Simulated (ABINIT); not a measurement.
A run of ABINIT 10.8.3 (patched build):

run.abi

```
# Pseudopotentials
pp_dirpath "./"
pseudos "Sb.GGA_PBE-JTH.xml, Y.GGA_PBE-JTH.xml"

# Structure
acell 4.3769909755 4.3769909755 4.3769909755 Angstrom
rprim
     0.0000000000     0.7071067812     0.7071067812
     0.7071067812     0.0000000000     0.7071067812
     0.7071067812     0.7071067812     0.0000000000
ntypat 2
znucl 51 39
natom 2
typat 1 2
xred
     0.0000000000     0.0000000000     0.0000000000
     0.5000000000     0.5000000000     0.5000000000

# Plane-wave basis
ecut 15.0
pawecutdg 30.0

# k points
kptopt 1
ngkpt 3 3 3
nshiftk 1
shiftk 0.0 0.0 0.0

# Exchange and correlation
ixc 11

# Bands and occupations
nband 17
occopt 3
tsmear 0.05 eV

# SCF cycle
nstep 100
tolvrs 1.0e-9

# Output
iomode 3
prtwf 0
prtden 0
prteig 0
prtebands 0
enunit 2
```

Potentials or basis: JTH PAW PBE v2.0.

Command:

```bash
$ abinit run.abi > log 2>&1
```

Hardware: 1 thread of Arm Neoverse V2, with other jobs on the host.

How long does it take, and how much memory?

It took 4.9 s on 1 thread of Arm Neoverse V2, with other jobs on the host, peak memory 0.12 GiB. Counts: scf iterations 10, mpi ranks 1, k points 4, bands 17, plane waves 1125.
